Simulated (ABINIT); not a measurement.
The system is YSb.

```
CELL_PARAMETERS angstrom
0.00000 3.09500 3.09500
3.09500 0.00000 3.09500
3.09500 3.09500 0.00000
ATOMIC_POSITIONS crystal
Sb 0.00000 0.00000 0.00000
Y 0.50000 0.50000 0.50000
```

Base run:

| Property | Result |
| --- | --- |
| Program | ABINIT 10.8.3 (patched build) |
| Functional | PBE |
| Potentials or basis | JTH PAW PBE v2.0 |
| Cutoff | 435 eV |
| k mesh | 8 × 8 × 8 |
| Occupations | fermi-dirac, width 0.05 eV |
| Spin | no spin polarisation |

Its results: band gap on the k mesh none (metal or under the smearing width); pressure 0.3 GPa.

Q: The run is repeated on the same cell with these changes: functional from PBE to HCTH407. What comes out?

A: Band gap on the k mesh none (metal or under the smearing width); pressure 1.7 GPa.

Caveats: the PAW data sets were made with another functional, which shifts forces and pressure a little (some runs); spin-orbit coupling is left out, which moves the levels of the heavy elements (some runs).

Wall time of the runs with 2 atoms in the input: PBE single point, 21 s; HCTH407 band structure, 84 s. They ran on one thread of Arm Neoverse V1. Launch command: `abinit run.abi > log 2>&1`. This isn't a like-for-like benchmark. The hosts were shared with other jobs.
